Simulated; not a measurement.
**CsICl$_{2}$: the gap against volume**

CsICl$_{2}$, R-3m, a = 6.542 Å, c = 12.669 Å. The structure is a COD entry; whether it is the stable form wasn't checked. The program: PBE, PAW, 420 eV, Γ-centred 6×6×6 mesh on 4 atoms, Gaussian smearing 0.02 eV; no spin polarisation. Shape and atoms are relaxed at each volume; x = ln(V/V0) with V0 = 39.137 Å³/atom. The gap is read at the mesh points alone.

| x | gap y (eV) |
| --- | --- |
| -0.1278 | 2.175 |
| -0.0943 | 2.205 |
| -0.0619 | 2.232 |
| -0.0305 | 2.259 |
| 0.0000 | ? |
| 0.0296 | 2.310 |
| 0.0583 | 2.332 |
| 0.0953 | 2.356 |

Task: Fit a straight line to the other rows, give the volume deformation potential of the gap and its pressure coefficient, and predict the missing gap. B0 = 8.1 GPa.

Result: Means x = -0.01876, y = 2.2670; Σ(Δx)² = 0.04088, ΣΔxΔy = 0.03356; the slope is their ratio. y = 2.2824 + 0.82088 x. The slope is the deformation potential a = dE_g/d ln V = 0.82 eV, and dE_g/dP = −a/B0 = -101 meV/GPa. At x = 0.0000 the fit asked for gives 2.282 eV. The run gave 2.284 eV, so the fit is 0.002 eV too low, within the rms miss on the fitted rows (0.003 eV).

Spin-orbit coupling is left out, which matters for the bands of heavy elements. Semilocal functionals give gaps under the measured ones; changes of the gap mostly carry over better.

Cost: 8 runs of about 1.9 core-minutes in all, on Intel Xeon 6975P-C (Granite Rapids) (shared hosts).